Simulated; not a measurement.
## Fe₂C

Computed with an electronic-structure code (plane waves, PAW, 500 eV cutoff): r²SCAN, scalar-relativistic, collinear spin, Γ-centred 8×6×10 mesh, 0.05 eV Gaussian smearing; PAW files: the program's generated set soft_2.

```cif
data_structure
_symmetry_space_group_name_H-M 'Pnnm'
_symmetry_Int_Tables_number 58
_cell_length_a 4.2177
_cell_length_b 4.8186
_cell_length_c 2.7952
_cell_angle_alpha 90.000
_cell_angle_beta 90.000
_cell_angle_gamma 90.000
_cell_volume 56.81
loop_
_atom_site_label
_atom_site_type_symbol
_atom_site_symmetry_multiplicity
_atom_site_Wyckoff_symbol
_atom_site_fract_x
_atom_site_fract_y
_atom_site_fract_z
_atom_site_occupancy
Fe1 Fe 4 g 0.24939 0.65838 0.00000 1
C1 C 2 a 0.00000 0.00000 0.00000 1
```

The chain of runs began from a cell from COD that may be a prediction, expanded in volume.

Magnetic state: ferromagnetic, site spin moments Fe 1.94; C -0.16 μB.

Task: Which orbitals carry the states at the Fermi level, and how many states are there?

Result: Within 0.1 eV of it: Fe 3d 92 % (shares among the projected shells). The density of states at the Fermi level is about 3.1 states/eV per cell, averaged over 0.3 eV.

Density of states (tetrahedra, averaged over 0.5 eV; states/eV per cell of 6 atoms; energy in eV from the Fermi level; projections on Löwdin-orthogonalised atomic orbitals, summed over sites):

| E | total | Fe 3d up | Fe 3d down | C 2p | Fe 4s | C 2s |
| --- | --- | --- | --- | --- | --- | --- |
| -6.60 | 2.6 | 1.1 | 0.2 | 1.1 | 0.2 | 0.0 |
| -6.10 | 4.6 | 1.8 | 0.5 | 2.0 | 0.2 | 0.0 |
| -5.60 | 4.5 | 1.4 | 0.8 | 2.1 | 0.1 | 0.0 |
| -5.10 | 4.1 | 0.9 | 1.2 | 1.8 | 0.1 | 0.0 |
| -4.60 | 4.8 | 3.5 | 0.4 | 0.7 | 0.1 | 0.0 |
| -4.10 | 3.8 | 3.2 | 0.2 | 0.2 | 0.1 | 0.0 |
| -3.60 | 4.4 | 3.7 | 0.3 | 0.1 | 0.2 | 0.0 |
| -3.10 | 5.2 | 3.2 | 1.5 | 0.1 | 0.2 | 0.0 |
| -2.60 | 7.9 | 5.1 | 2.3 | 0.2 | 0.2 | 0.0 |
| -2.10 | 10.2 | 6.3 | 3.0 | 0.2 | 0.3 | 0.0 |
| -1.60 | 4.3 | 1.6 | 2.1 | 0.2 | 0.1 | 0.0 |
| -1.10 | 2.8 | 0.8 | 1.6 | 0.2 | 0.1 | 0.0 |
| -0.60 | 3.2 | 0.5 | 2.3 | 0.2 | 0.1 | 0.1 |
| -0.10 | 2.8 | 0.3 | 2.1 | 0.2 | 0.0 | 0.1 |
| 0.40 | 5.3 | 0.3 | 4.4 | 0.3 | 0.1 | 0.1 |
| 0.90 | 6.3 | 0.8 | 4.4 | 0.8 | 0.1 | 0.1 |
| 1.40 | 5.8 | 0.9 | 3.4 | 1.1 | 0.1 | 0.1 |
| 1.90 | 3.5 | 0.7 | 1.4 | 1.1 | 0.1 | 0.1 |
| 2.40 | 1.6 | 0.2 | 0.6 | 0.5 | 0.1 | 0.1 |
| 2.90 | 2.8 | 0.2 | 1.4 | 0.9 | 0.1 | 0.1 |
| 3.40 | 3.3 | 0.1 | 1.7 | 1.2 | 0.1 | 0.1 |
| 3.90 | 1.9 | 0.1 | 0.8 | 0.8 | 0.1 | 0.0 |

The run wasn't fully tested for a lower electronic state. Site moments are of spin, integrated over atomic spheres.

Timing: the run behind this (6 atoms in its input, 2 SCF iterations) took 90 s on 4 threads of Arm Neoverse V2, with a peak memory of 1.3 GiB. Launch command: `dft run input.yaml --threads 4 --pin off --max-ram 7168MiB --backend cpu --events-out ev --progress --plain --runs-dir out`. The host was shared with other jobs. The program was a development build.
